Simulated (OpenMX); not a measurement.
**SnS2 (Berndtite-2T) under changes of volume**

One of the cells (22.880 Å³/atom); the others are scaled copies at fixed shape and fractional positions:

```xyz
3
Lattice="3.6631 0.0000 0.0000 -1.8316 3.1723 0.0000 0.0000 0.0000 5.9069" Properties=species:S:1:pos:R:3 pbc="T T T"
Sn    0.0000    0.0000    0.0000
S     1.8316    1.0574    4.4301
S     0.0000    2.1149    1.4767
```

```yaml
Program: OpenMX 3.8.5
Functional: PBE
Potentials_or_basis: OpenMX 2013 PBE set, Sn7.0-s3p2d2, S7.0-s2p2d1f1, fixed grid of 42 × 42 × 80 points
k_mesh: 9 × 9 × 5
Occupations: fermi-dirac, width 0.05 eV
Spin: no spin polarisation
```

```tsv
volume (Å³/atom)	energy over the lowest point (meV/atom)	gap on the mesh (eV)	largest force (eV/Å)
21.086	?	?	?
21.535	82.79	1.49	1.156
21.983	54.87	1.45	0.904
22.880	17.28	1.38	0.456
23.329	6.40	1.33	0.259
23.778	0.00	1.29	0.077
```

Q: What does the run at 21.086 Å³/atom give?

A: Energy over the lowest point 117.63 meV/atom; gap on the mesh 1.53 eV; largest force 1.431 eV/Å.

Worked out: A Birch-Murnaghan fit of order 3 (a polynomial in V^(-2/3)) to the other rows has its minimum at 24.29 Å³/atom, just outside them, with B0 = V·E''(V) = 69 GPa and B' = 5.1 at fixed shape and positions, which overstates the stiffness. It gives 117.91 meV/atom at 21.086 Å³/atom, against the run's 117.63. A parabola through the other rows of the gap, of slope -1.48 eV per unit of ln V there, extrapolates to 1.52 eV, against the run's 1.53.

Energies are extrapolated to zero smearing.

Caveats: the basis has few d functions beyond the semicore shells, which can make volumes several per cent too large; spin-orbit coupling is left out, which moves the levels of the heavy elements; an odd mesh through Γ misses points on the zone boundary, where band edges often lie; this functional lacks dispersion, which binds the layers, so the pressure and a relaxed spacing across them are unreliable; the basis of atomic orbitals isn't converged, which shifts pressures, moduli and gaps; forces of over 1 eV/Å show positions far from the minimum, so gaps and moduli don't describe the material at rest (some runs).

Cost: 6 timed runs behind this (PBE single point; inputs of 3 atoms) needed 2.3 to 3.1 min of wall time each (median 2.8 min), on one thread of Intel Xeon 6975P-C (Granite Rapids). Launch command: `openmx SnS2.dat -nt 1 > SnS2.std`. The hosts were shared with other jobs.
